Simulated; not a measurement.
A plane-wave DFT run (scalar-relativistic PAW potentials unless the input names others): input and command.

```yaml
crystal:
  lattice:
    - [2.8478212843, 0.0, 0.0]
    - [-1.4239106421, 2.4662855776, 0.0]
    - [0.0, 0.0, 4.6199447408]
  atoms:
    - { symbol: Ti, position: [0.0, 0.0, -0.0216452805] }
    - { symbol: Al, position: [0.3333333333, 0.6666666667, 0.5] }
basis:
  ecutwfc: 420
kpoints:
  mp_grid: { grid: [24, 24, 14] }
hamiltonian:
  xc: pbesol
scf:
  occupations: { method: gaussian, width: 0.15 }
  convergence: { dr2_threshold: 1.0e-16 }
  max_iter: 75
output:
  forces: true
  eigenvalues: true
  stress: true
```

```bash
dft run input.yaml --threads 1 --pin off --max-ram 2560MiB --backend cpu --events-out ev --progress --plain --runs-dir out
```

Abridged log:
```
Basis set: ecut = 420 eV, 627 PW (Γ), exchange–correlation on 40×40×64 points (8 copies of the dense FFT grid, shifted against one another)
Bands: 12, of which v1, the nominal top of the filled ones, is band 8 counted from 1 (7 counted from 0)
Symmetry: 6 space group operations
k-points: 776 of 8064 (time reversal used)
SCF iter   1: F=—  HF=-2998.933099 eV  |F-HF|=—  |Δ(HF+E_count)|=         —  Δρ=9.31e-3  dr2=3.93e-2  ethr=1.77e-3  ⟨swp⟩=5.0  Hψ=46786  notcnv=0
SCF iter   2: F=—  HF=-2998.928402 eV  |F-HF|=—  |Δ(HF+E_count)|=   4.70e-3  Δρ=5.71e-3  dr2=1.81e-2  ethr=2.62e-4  ⟨swp⟩=1.0  Hψ=15520  notcnv=0
SCF iter   3: F=—  HF=-2998.925384 eV  |F-HF|=—  |Δ(HF+E_count)|=   3.02e-3  Δρ=1.07e-3  dr2=8.32e-4  ethr=1.20e-4  ⟨swp⟩=2.0  Hψ=10485  notcnv=0
SCF iter   4: F=—  HF=-2998.925173 eV  |F-HF|=—  |Δ(HF+E_count)|=   2.10e-4  Δρ=2.71e-4  dr2=1.31e-5  ethr=5.55e-6  ⟨swp⟩=2.2  Hψ=12386  notcnv=0
SCF iter   5: F=—  HF=-2998.925159 eV  |F-HF|=—  |Δ(HF+E_count)|=   1.45e-5  Δρ=5.53e-5  dr2=2.74e-6  ethr=8.74e-8  ⟨swp⟩=2.2  Hψ=14107  notcnv=0
SCF iter   6: F=—  HF=-2998.925157 eV  |F-HF|=—  |Δ(HF+E_count)|=   1.19e-6  Δρ=2.09e-5  dr2=1.65e-7  ethr=1.82e-8  ⟨swp⟩=2.0  Hψ=11809  notcnv=0
SCF iter   7: F=—  HF=-2998.925157 eV  |F-HF|=—  |Δ(HF+E_count)|=   1.49e-7  Δρ=5.31e-6  dr2=6.00e-9  ethr=1.10e-9  ⟨swp⟩=2.1  Hψ=11339  notcnv=0
SCF iter   8: F=—  HF=-2998.925157 eV  |F-HF|=—  |Δ(HF+E_count)|=   1.60e-9  Δρ=6.86e-7  dr2=7.86e-11  ethr=4.00e-11  ⟨swp⟩=1.8  Hψ=10944  notcnv=0
SCF iter   9: F=—  HF=-2998.925157 eV  |F-HF|=—  |Δ(HF+E_count)|=  1.18e-11  Δρ=5.72e-8  dr2=5.69e-13  ethr=5.24e-13 (applied; sched 1.00e-12)  ⟨swp⟩=2.4  Hψ=13000  notcnv=0
SCF iter  10: F=—  HF=-2998.925157 eV  |F-HF|=—  |Δ(HF+E_count)|=  4.55e-13  Δρ=9.50e-9  dr2=1.46e-14  ethr=3.79e-15 (applied; sched 1.00e-12)  ⟨swp⟩=2.3  Hψ=14375  notcnv=0  defer=105
SCF iter  11: F=—  HF=-2998.925157 eV  |F-HF|=—  |Δ(HF+E_count)|=  4.55e-13  Δρ=2.21e-9  dr2=8.16e-16  ethr=9.72e-17 (applied; sched 1.00e-12)  ⟨swp⟩=2.0  Hψ=14366  notcnv=0  defer=105
SCF iter  12: F=-2998.925157 eV  HF=-2998.925157 eV  |F-HF|=4.55e-13  |Δ(HF+E_count)|=  9.09e-13  Δρ=2.60e-10  dr2=1.25e-17  ethr=1.00e-12  ⟨swp⟩=2.5  Hψ=19821  notcnv=0
SCF 1 converged in 12 iterations: F = -2998.925157 eV  dr2 = 1.25e-17
SCF converged after 12 iterations
Free energy (F): -2998.925157 eV
Harris-Foulkes:  -2998.925157 eV  (|F-HF|=4.55e-13)
Internal energy: -2998.895582 eV  (E = F + TS)
E sigma→0 (E₀):  -2998.910370 eV
Entropy (-TS):   -0.029576 eV (-14.788 meV/atom)
Fermi energy:    10.692281 eV
--- Forces (eV/Å), atoms counted from 1 ---
  atom   1  Ti     0.00000000     0.00000000     0.74796875
  atom   2  Al     0.00000000     0.00000000    -0.74796862
--- Stress (GPa, compression-positive) ---
        0.428508       0.000000       0.000000
        0.000000       0.428508       0.000000
        0.000000       0.000000       0.745211
  P = ⅓ Tr σ = 0.5341 GPa (5.341 kbar)
```

One setting here is needlessly strict: a threshold far tighter than needed (scf.convergence.dr2_threshold: not typed → 1e-16). It leaves the result as it was and can only cost iterations: the run converged in 12 SCF iterations (reference: 7) with an energy at zero smearing within 0.01 meV/atom of the reference's, pressure 0.53 GPa, largest force 0.748 eV/Å, no gap on the mesh. A reference run from the same start on usual settings converged with pressure 0.53 GPa, largest force 0.748 eV/Å, no gap on the mesh.

The run took 28 s on 1 thread of Arm Neoverse V2 (shared host), peak memory 0.62 GiB.